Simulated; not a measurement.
LiPd, DFT, LDA, all-electron LAPW, scalar-relativistic, run on 1 thread of Arm Neoverse V2 on a shared host.

The geometry is COD entry 1538004, unchecked; take it as a test cell. The listed cell was then made from it by scaling, straining or moving an atom.

Command: `dft run input.yaml --threads 1 --pin off --max-ram 3072MiB --backend cpu --events-out ev --progress --plain --runs-dir out`

```yaml
crystal:
  lattice:
    - [2.9250441206, 0.0, 0.0]
    - [0.0, 2.9250441206, 0.0]
    - [0.0, 0.0, 2.9250441206]
  atoms:
    - { symbol: Li, position: [0.0, 0.0, 0.0] }
    - { symbol: Pd, position: [0.5, 0.5, 0.5] }
kpoints:
  mp_grid: { grid: [12, 12, 12] }
  band_path:
    path:
      - [0.0, 0.0, 0.0]
      - [0.0, 0.5, 0.0]
      - [0.5, 0.5, 0.0]
      - [0.0, 0.0, 0.0]
      - [0.5, 0.5, 0.5]
      - [0.0, 0.5, 0.0]
      - [0.5, 0.5, 0.5]
      - [0.5, 0.5, 0.0]
    npoints: 5
scf:
  occupations: { method: fermi_dirac, width: 0.03 }
hamiltonian:
  xc: lda
  pseudopotentials: { kind: all_electron, lapw: { basis_error: 0.00025 } }
output:
  forces: true
  stress: true
  eigenvalues: true
```

Task: How large is the problem that the program sets up?

Result: 84 irreducible k-points, 251 plane waves at Γ, 20 bands.

Task: About how long does it take, and how much memory does it use?

Result: 15 s of wall time for 9 SCF iterations, with a peak of 0.39 GiB. Times on shared machines scatter by tens of per cent.
